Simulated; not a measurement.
Runs of the program on TiS2. It takes space group P-3m1 (No. 164, trigonal). The conventional cell has a = 3.412 Å, b = 3.412 Å, c = 5.695 Å, α = 90.00°, β = 90.00°, γ = 120.00°. Ti (site symmetry -3m) is surrounded by 6 S at 2.43 Å. S (site symmetry 3m) is surrounded by 3 Ti at 2.43 Å.

| share of exact exchange | gap on the mesh (eV) | pressure (GPa) | largest force (eV/Å) |
| --- | --- | --- | --- |
| 0.25 | 0.67 | -1.0 | 0.53 |
| 0.1 | 0.18 | 0.0 | 0.32 |
| 0.5 | (c) | -2.6 | 0.81 |
| 0.3 | 0.85 | -1.3 | 0.59 |
| 0.4 | 1.23 | -2.0 | (a) |
| 0.15 | (b) | -0.3 | 0.40 |
| 0.05 | none | 0.3 | 0.22 |
| 0.2 | 0.50 | -0.7 | 0.47 |

Alike in all rows: task single point; level HSE06 form with a typed share of exact exchange; potentials or basis built-in PAW; no spin polarisation; cell as given; k mesh 5 × 5 × 3; cutoff (eV) 420; smearing fermi-dirac 0.05 eV; the mesh is coarse, so values aren't converged.

Estimate the missing entries.

(a) 0.70; (b) 0.33; (c) 1.64.

Caveats: all runs use coarse meshes; the PAW data sets come from PBE, with cores solved anew for the run's functional, which leaves a small shift of forces and pressure; the thresholds are loose for stress; odd divisions of the mesh miss points on the zone boundary, where band edges often lie, so the gap on the mesh can be too wide (some runs).

A k mesh can miss the band edges.

A gap of «none» marks a metal or a gap under the smearing width.

Cost: 8 timed runs behind this (inputs of 3 atoms) took 22 to 30 s of wall time each (median 25 s), on 2 threads of Intel Xeon Platinum 8259CL (Skylake/Cascade Lake). Launch command: `dft run input.yaml --threads 2 --pin off --max-ram 5632MiB --backend cpu --events-out ev --progress --plain --runs-dir out`. The hosts were shared, so the times are rough. The program was a development build.
